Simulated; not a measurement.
MnAu:

```xyz
2
Lattice="3.2078 0.0000 0.0000 0.0000 3.2078 0.0000 0.0000 0.0000 3.2078" Properties=species:S:1:pos:R:3 pbc="T T T"
Au    0.0000    0.0000    0.0000
Mn    1.6039    1.6039    1.6039
```

The cell comes from a database or a generator and needn't be the stable form of this composition.

Alike in all runs: program unnamed; functional PBEsol; potentials or basis built-in PAW; cutoff 420 eV (not typed: the program's choice for these potentials); k mesh 7 × 7 × 7; occupations fermi-dirac, width 0.05 eV.

**Question.** Only the start or the spin constraint differs. Which run ends lowest in energy?
A. collinear spin, ferromagnetic start of up to 2 μB; fixed moment 2
B. collinear spin, program default start; fixed moment 0
C. collinear spin, ferromagnetic start of up to 3 μB; fixed moment 3
D. collinear spin, ferromagnetic start of up to 4 μB; fixed moment 4
E. collinear spin, ferromagnetic start of up to 5 μB; fixed moment 5
F. collinear spin, ferromagnetic start of up to 1 μB; fixed moment 1

**Answer.** D.

| start | free energy over the lowest (meV/atom) | net moment (μB) | site or absolute moments (μB) | gap |
| --- | --- | --- | --- | --- |
| collinear spin, ferromagnetic start of up to 4 μB; fixed moment 4 | 0.0 | 4.00 | Au +0.08; Mn +3.84 | - |
| collinear spin, ferromagnetic start of up to 8 μB; fixed moment 8 | 4648.9 | 8.00 | Au +1.46; Mn +5.11 | - |
| collinear spin, ferromagnetic start of up to 3 μB; fixed moment 3 | 208.2 | 3.00 | Au -0.05; Mn +3.11 | - |
| collinear spin, ferromagnetic start of up to 1 μB; fixed moment 1 | 695.3 | 1.00 | Au -0.05; Mn +1.09 | - |
| collinear spin, ferromagnetic start of up to 2 μB; fixed moment 2 | 505.2 | 2.00 | Au -0.08; Mn +2.15 | - |
| collinear spin, ferromagnetic start of up to 6 μB; fixed moment 6 | 974.2 | 6.00 | Au +0.61; Mn +4.65 | - |
| collinear spin, ferromagnetic start of up to 5 μB; fixed moment 5 | 184.4 | 5.00 | Au +0.30; Mn +4.32 | - |
| collinear spin, program default start; fixed moment 0 | 747.6 | 0.00 | - | - |

All polarised runs hold their moment fixed, so the table maps the energy against it. A still lower state may exist.

Caveats: the total moment is fixed, so each spin has its own Fermi level.

Time and hardware: 8 timed runs behind this (PBEsol single point; inputs of 2 atoms) took 1.3 to 1.9 s of wall time each (median 1.7 s), on 2 threads of Intel Xeon Platinum 8375C (Ice Lake). Launch command: `dft run input.yaml --threads 2 --pin off --max-ram 5632MiB --backend cpu --events-out ev --progress --plain --runs-dir out`. The hosts were shared with other jobs. The program was a development build.
